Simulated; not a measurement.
Could Al$_{3}$Cu exist in this structure?

Plane-wave DFT with scalar-relativistic PAW potentials. The crystal relaxes under PBE to P4/mmm with a = 2.803 Å, c = 7.676 Å, 15.08 Å³/atom. No spin polarisation. Whether it is the stable form of this composition wasn't checked.

```
Al Cu
1.0
     2.80298    0.00000    0.00000
     0.00000    2.80298    0.00000
     0.00000    0.00000    7.67580
Al Cu
3 1
Direct
  0.00000 0.00000 0.50000
  0.50000 0.50000 0.22278
  0.50000 0.50000 0.77722
  0.00000 0.00000 0.00000
```

Test it against the elements, against displacements at the zone centre and against strain.

- Energy over the elements: -0.089 eV/atom (PBE, standard states in the same functional, gases uncorrected)
- Optical modes at Γ: all 9 real, 91 to 286 cm⁻¹ (PBE, no gap at this level, so no LO-TO term)
- Least eigenvalue of the elastic tensor: 35 GPa (PBE, smearing 0.15 eV on a cell relaxed with it; where the run has no gap this value hangs on mesh and smearing)

It passes all three tests. So it is a local minimum against everything tried and bound against the elements. Modes at other wave vectors, other structures and decomposition into other compounds weren't tested here.

Timing: 5 timed runs behind this needed 1.9 s to 6 min of wall time each (median 27 s), on 1 to 2 threads of Arm Neoverse V1 or Intel Xeon 6975P-C (Granite Rapids), where recorded. Some hosts were shared with other jobs. The program was a development build.
